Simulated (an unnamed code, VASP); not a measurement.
One calculation of CuCl, two programs

```xyz
4
Lattice="3.7637 0.0000 0.0000 -1.8818 3.2594 0.0000 0.0000 0.0000 6.2672" Properties=species:S:1:pos:R:3 pbc="T T T"
Cu    0.0000    2.1730    0.0567
Cu    1.8818    1.0865    3.1902
Cl    0.0000    2.1730    2.3562
Cl    1.8818    1.0865    5.4898
```

Alike in both runs: task single point; functional HSE06; k mesh 6 × 6 × 2; no spin polarisation.

|  | VASP | unnamed code |
| --- | --- | --- |
| version | VASP 6.6.1 | unnamed code |
| potentials or method | VASP PAW PBE potentials, release 64 (Cu, Cl) | plane waves, PAW |
| plane-wave cutoff (eV) | 520 | 420 |
| occupations | gaussian, width 0.01 eV | fixed |
| valence electrons in the cell | 36 | 52 |

|  | VASP | unnamed code | unnamed code less VASP |
| --- | --- | --- | --- |
| gap on the k mesh at the Fermi level (eV) | 2.42 | 2.45 | +0.038 |
| pressure (GPa) | 2.4 | 2.6 | +0.21 |
| rms of the force components (eV/Å) | 0.012 | 0.013 | +0.0007 |

Atom by atom the forces differ by 0.001 eV/Å (rms over components). The two sets of potentials don't hold the same shells in valence. The unnamed code warned: «stress_exchange_threshold_loose».

Caveats: the k mesh is coarse (spacing up to 0.50 Å⁻¹), so the values aren't converged, least of all with exact exchange; the PAW data sets were made with another functional, which shifts forces and pressure a little (VASP).

How long it took:

- unnamed code: 18 s of wall time on 4 threads (processor not recorded), started by `dft run input.yaml --threads 4 --pin off --max-ram 3686MiB --backend cpu --events-out ev --progress --plain --runs-dir out`.

Each time is that of a single run on a shared host, so it is rough. A time includes anything else that the run computed. The unnamed code was a development build.
